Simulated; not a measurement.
Starting structure, (012) slab as cut from the bulk (SbAs, R-3m (No. 166), (0 1 2) face):

```
CELL_PARAMETERS angstrom
4.13966 0.00000 0.00000
0.00000 4.13453 0.00000
0.00000 0.00000 23.77610
ATOMIC_POSITIONS crystal
Sb 0.00000 0.99876 0.31544
As 0.50000 0.49876 0.31544
Sb 0.50000 0.49752 0.43848
As 0.00000 0.99752 0.43848
Sb 0.00000 0.99627 0.56152
As 0.50000 0.49627 0.56152
Sb 0.50000 0.49503 0.68456
As 0.00000 0.99503 0.68456
```

The calculation used DFT PBE, scalar-relativistic, plane waves, PAW. Settings: cutoff 420 eV, Γ-centred mesh 8×8×1 on the computed 8-atom cell, Gaussian smearing of 0.10 eV; no spin polarisation. A dipole correction removes the field between periodic images along c.

All atoms are free. The cell is fixed. Force threshold 0.02 eV/Å.

```
step E − E_final (eV) largest force (eV/Å)
   1             0.484                 0.489
   2             0.370                 0.324
   3             0.316                 0.095
   4             0.308                 0.106
   5             0.287                 0.196
   6             0.463                 0.612
   7             0.276                 0.103
   8             0.264                 0.137
   9             0.072                 0.327
  10             0.766                 1.790
  11             0.020                 0.104
  12             0.012                 0.011
  13             0.012                 0.011
  14             0.011                 0.023
  15             0.004                 0.055
  16             0.001                 0.027
  17             0.000                 0.011
```

**Question.** What is the final structure?

**Answer.**
```yaml
crystal:
  lattice:
    - [4.13966, 0.00000, 0.00000]
    - [0.00000, 4.13453, 0.00000]
    - [0.00000, 0.00000, 23.77610]
  atoms:
    - { symbol: Sb, position: [0.00000, 0.94208, 0.32310] }
    - { symbol: As, position: [0.50000, 0.37127, 0.31175] }
    - { symbol: Sb, position: [0.50000, 0.43170, 0.42504] }
    - { symbol: As, position: [0.00000, 0.86197, 0.43568] }
    - { symbol: Sb, position: [0.00000, 0.06212, 0.57496] }
    - { symbol: As, position: [0.50000, 0.63186, 0.56432] }
    - { symbol: Sb, position: [0.50000, 0.55168, 0.67690] }
    - { symbol: As, position: [0.00000, 0.12249, 0.68825] }
```

Wall-clock times: PBE cell relaxation (2 atoms), 1.8 min on one thread of Intel Xeon at 2.5 GHz (Skylake/Cascade Lake); PBE relaxation (8 atoms), 20 min on one thread (processor not recorded). The times give a sense of scale, and aren't a controlled comparison. Some hosts were shared with other jobs. The program was a development build.
